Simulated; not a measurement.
TiNi under changes of volume

One of the cells (13.340 Å³/atom); the others are scaled copies at fixed shape and fractional positions:

```
CELL_PARAMETERS angstrom
2.98807 0.00000 0.00000
0.00000 2.98807 0.00000
0.00000 0.00000 2.98807
ATOMIC_POSITIONS crystal
Ni 0.00000 0.00000 0.00000
Ti 0.50000 0.50000 0.50000
```

The cell comes from a database or a generator and needn't be the stable form of this composition.

```yaml
Program: an electronic-structure code
Functional: LDA
Potentials_or_basis: built-in PAW
Cutoff: "420 eV (not typed: the program's choice for these potentials)"
k_mesh: 9 × 9 × 9
Occupations: fermi-dirac, width 0.05 eV
Spin: collinear spin, ferromagnetic start
Starting_moments: "[1.0, 1.0] μB"
```

```tsv
volume (Å³/atom)	energy over the lowest point (meV/atom)	pressure (GPa)
12.539	0.00	2.1
12.806	0.15	-1.9
13.073	6.60	-5.5
13.340	18.69	-8.7
13.606	?	?
13.873	57.50	-14.2
14.140	83.21	-16.5
```

Problem. What does the run at 13.606 Å³/atom give?

Solution. Energy over the lowest point 35.83 meV/atom; pressure -11.6 GPa.

Worked out: A Birch-Murnaghan fit of order 3 (a polynomial in V^(-2/3)) to the other rows has its minimum at 12.67 Å³/atom with B0 = V·E''(V) = 191 GPa and B' = 4.3. It gives 35.80 meV/atom at 13.606 Å³/atom, against the run's 35.83, and -dE/dV = -11.7 GPa, against -11.6.

Energies are extrapolated to zero smearing.

Caveats: the PAW data sets come from PBE, with cores solved anew for the run's functional, which leaves a small shift of forces and pressure; the starting moments weren't kept.

Cost: 7 timed runs behind this (LDA single point; inputs of 2 atoms) took 2.1 to 3 s of wall time each (median 2.5 s), on 2 threads of Arm Neoverse V1. Launch command: `dft run input.yaml --threads 2 --pin off --max-ram 5632MiB --backend cpu --events-out ev --progress --plain --runs-dir out`. The hosts were shared with other jobs. The program was a development build.
